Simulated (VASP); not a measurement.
## CsH under changes of volume

One of the cells (33.049 Å³/atom); the others are scaled copies at fixed shape and fractional positions:

```
Cs H
1.0
     0.00000    3.20911    3.20911
     3.20911    0.00000    3.20911
     3.20911    3.20911    0.00000
Cs H
1 1
Direct
  0.00000 0.00000 0.00000
  0.50000 0.50000 0.50000
```

| Item | Value |
| --- | --- |
| Program | VASP 6.6.1 |
| Functional | PBEsol |
| Potentials or basis | VASP PAW PBE potentials, release 64 (Cs_sv, H) |
| Cutoff | 520 eV |
| k mesh | 7 × 7 × 7 |
| Occupations | fermi-dirac, width 0.05 eV |
| Spin | no spin polarisation |

```csv
volume (Å³/atom),energy over the lowest point (meV/atom),pressure (GPa),gap on the mesh (eV)
30.457,0.00,0.1,2.32
31.105,0.01,-0.1,2.35
31.753,0.84,-0.3,2.37
33.049,?,?,?
33.697,7.50,-0.8,2.43
34.345,10.90,-0.9,2.45
```

Task: What does the run at 33.049 Å³/atom give?

Result: Energy over the lowest point 4.66 meV/atom; pressure -0.7 GPa; gap on the mesh 2.42 eV.

Worked out: A Birch-Murnaghan fit of order 3 (a polynomial in V^(-2/3)) to the other rows has its minimum at 30.77 Å³/atom with B0 = V·E''(V) = 10.1 GPa and B' = 3.7. It gives 4.65 meV/atom at 33.049 Å³/atom, against the run's 4.66, and -dE/dV = -0.6 GPa, against -0.7. A straight line through the other rows of the gap, of slope 1.05 eV per unit of ln V (its deformation potential), gives 2.41 eV, against the run's 2.42.

Energies are extrapolated to zero smearing.

Caveats: the PAW data sets were made with another functional, which shifts forces and pressure a little; spin-orbit coupling is left out, which moves the levels of the heavy elements; an odd mesh through Γ misses points on the zone boundary, where band edges often lie.

Run times: 6 timed runs behind this (PBEsol equation of state; inputs of 2 atoms) needed 19 to 25 s of wall time each (median 22 s), on one MPI rank of Intel Xeon Platinum 8375C (Ice Lake). Launch command: `mpirun -np 1 vasp_std > vasp.out`. The hosts were shared with other jobs, which can slow a run.
